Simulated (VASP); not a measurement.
Input of a VASP 6.6.1 run:

The input INCAR:

```
SYSTEM = HfS
PREC     = Accurate       ! precision mode
ENCUT    = 520            ! plane-wave cutoff, eV
EDIFF    = 1E-6           ! SCF threshold, eV
ISMEAR   = 0              ! smearing method
SIGMA    = 0.15           ! smearing width, eV
LREAL    = .False.        ! projectors in reciprocal space
LASPH    = .True.         ! aspherical terms in the spheres
NELM     = 100            ! most SCF steps
ALGO     = Fast           ! electronic algorithm
ISIF     = 2              ! what is computed and relaxed
LWAVE    = .False.        ! write WAVECAR
LCHARG   = .False.        ! write CHGCAR
GGA      = PS             ! functional
NBANDS   = 15             ! bands
```

Contents of KPOINTS:

```
Automatic mesh
0
Gamma
  18 18 16
  0 0 0
```

POSCAR

```
HfS
1.0
    3.3851959966      0.0000000000      0.0000000000
   -1.6925979983      2.9316657298      0.0000000000
    0.0000000000      0.0000000000      3.4292359600
Hf S
1 1
Direct
    0.0000000000      0.0000000000      0.0000000000
    0.6666666667      0.3333333333      0.5000000000
```

Potentials or basis: VASP PAW PBE potentials, release 64 (Hf_pv, S).

Command:

```bash
$ cat potpaw_PBE.64/Hf_pv/POTCAR potpaw_PBE.64/S/POTCAR > POTCAR
$ mpirun -np 1 vasp_std > vasp.out
```

Q: Predict the band gap on the k mesh.

A: None (metal or under the smearing width).

Q: What does it give for the pressure?

A: -4.0 GPa.

Stress tensor (GPa, compression positive):
```
-3.96  0.00  0.00
 0.00 -3.96  0.00
 0.00  0.00 -4.16
```

Caveat: the PAW data sets were made with another functional, which shifts forces and pressure a little. The run has no spin-orbit coupling, so splittings on Hf are missing.

Time and hardware: the PBEsol single point behind this (2 atoms in its input) took 1.9 min (wall time) on one MPI rank of AMD EPYC 9R14 (Zen 4). The host was shared with other jobs, which can slow a run.
